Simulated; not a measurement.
# LiCdPO4: ¹⁷O NMR of the central transition

Cell: an entry of the Crystallography Open Database (COD), ions relaxed with PBE at fixed cell.

```cif
data_LiCdPO4
_symmetry_space_group_name_H-M 'Pna2_1'
_symmetry_Int_Tables_number 33
_cell_length_a 10.7130
_cell_length_b 4.8010
_cell_length_c 6.2840
_cell_angle_alpha 90.000
_cell_angle_beta 90.000
_cell_angle_gamma 90.000
loop_
_atom_site_label
_atom_site_type_symbol
_atom_site_symmetry_multiplicity
_atom_site_Wyckoff_symbol
_atom_site_fract_x
_atom_site_fract_y
_atom_site_fract_z
Li Li 4 a 0.9950 0.4775 0.0132
Cd Cd 4 a 0.2168 0.0495 0.2515
P P 4 a 0.9139 0.8904 0.2479
O13 O 4 a 0.0479 0.7650 0.2496
O17 O 4 a 0.9104 0.2096 0.2433
O21 O 4 a 0.8466 0.7606 0.4468
O25 O 4 a 0.8466 0.7530 0.0518
```

One atom of each set is listed.

Level of theory: DFT, PBE, plane waves and PAW, scalar-relativistic, 420 eV cutoff, Γ-centred 2×4×4 k-points, Fermi–Dirac smearing 0.02 eV.

¹⁷O has I = 5/2 and Q = -25.58 mb (Pyykkö 2018); at 18.8 T its Larmor frequency is ν₀ = 108.6 MHz. Only the quadrupole interaction is simulated: positions count from each site's isotropic chemical shift, and J coupling is left out, as are shift anisotropy and dipolar coupling, which fast spinning averages.

Task: Simulate the second-order pattern (fast magic-angle spinning, Gaussian broadening 0.2 kHz) of site O21 (1 P at 1.57 Å, 1 Li at 2.09 Å, 1 Cd at 2.23 Å; also 1 Cd at 2.38 Å).

Result: The calculation gives C_Q = -5.42 MHz and η = 0.42, so ν_Q = 0.813 MHz and the centre of gravity lies at -15.8 ppm (-1.72 kHz).

(offset (kHz), height): (-4.360, 0), (-4.169, 5), (-3.979, 9), (-3.788, 9), (-3.598, 10), (-3.407, 11), (-3.216, 19), (-3.026, 35), (-2.835, 41), (-2.644, 48), (-2.454, 71), (-2.263, 100), (-2.072, 80), (-1.882, 72), (-1.691, 71), (-1.501, 75), (-1.310, 91), (-1.119, 99), (-0.929, 76), (-0.738, 63), (-0.547, 56), (-0.357, 48), (-0.166, 19), (0.024, 1)

At O21 V_zz points along its shortest bond, to P (within 4°).

Without spin–orbit coupling (the program notes it for Cd) the gradients can shift by some per cent, and by up to a factor of two, as the program warns.

The run behind this (28 atoms in its input) took 13 min of wall time on one thread of Arm Neoverse V1. The command was `dft run input.yaml --threads 1 --pin off --max-ram 3072MiB --backend cpu --events-out ev --progress --plain --runs-dir out`. The host was shared, so the time is rough. The program was a development build.
